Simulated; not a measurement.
The system is SiO2.

```
Si O
1.0
     4.91656    0.00000    0.00000
    -2.45828    4.25786    0.00000
     0.00000    0.00000    5.43163
Si O
3 6
Direct
  0.46880 0.00000 0.66667
  0.53120 0.53120 0.00000
  0.00000 0.46880 0.33333
  0.73144 0.14454 0.45218
  0.85546 0.58690 0.11885
  0.41310 0.26856 0.78551
  0.26856 0.41310 0.21449
  0.58690 0.85546 0.88115
  0.14454 0.73144 0.54782
```

The cell comes from a database or a generator and needn't be the stable form of this composition.

- Program: an electronic-structure code
- Task: relaxation of cell and atoms
- Functional: RPBE
- Potentials or basis: built-in PAW
- Cutoff: 420 eV (not typed: the program's choice for these potentials)
- k mesh: 6 × 6 × 5
- Occupations: fermi-dirac, width 0.05 eV
- Spin: no spin polarisation

At the start: volume 12.63 Å³/atom.

Q: How do energy, volume and symmetry change on relaxing?

A: It ends after 10 steps and the volume is 13.96 Å³/atom (+10.5 %); space group P3_221 (No. 154, to 0.05 Å).

Step by step:
```tsv
step	energy change (eV)	largest force (eV/Å)	volume (Å³)
1	0.0000	0.4088	113.71
2	-0.1025	0.1861	116.74
3	-0.1358	0.0810	120.21
4	-0.1436	0.0597	122.45
5	-0.1439	0.0195	123.43
6	-0.1444	0.0040	123.30
7	-0.1954	0.0041	123.30
8	-0.1949	0.0062	124.94
9	-0.1933	0.0088	125.60
10	-0.2013	0.0088	125.60
```

Final structure:
```
CELL_PARAMETERS angstrom
5.09712 0.00000 0.00000
-2.54856 4.41423 0.00000
0.00000 0.00000 5.58215
ATOMIC_POSITIONS crystal
Si 0.48465 0.00000 0.66667
Si 0.51535 0.51535 0.00000
Si 0.00000 0.48465 0.33333
O 0.75952 0.17545 0.47357
O 0.82455 0.58407 0.14024
O 0.41593 0.24048 0.80690
O 0.24048 0.41593 0.19310
O 0.58407 0.82455 0.85976
O 0.17545 0.75952 0.52643
```

Caveat: the plane-wave basis is chosen anew once the cell has moved, so the energies of steps on either side of that aren't comparable; the pressure holds a Pulay correction of +0.5 GPa for the finite cutoff; the PAW data sets come from PBE, with cores solved anew for the run's functional, which leaves a small shift of forces and pressure.

The RPBE cell relaxation behind this (9 atoms in its input) took 33 s (wall time) on 4 threads of Arm Neoverse V1, with a peak memory of 0.43 GiB. The command was `dft run input.yaml --threads 4 --pin off --max-ram 11264MiB --backend cpu --events-out ev --progress --plain --runs-dir out`. The host was shared with other jobs. The program was a development build.
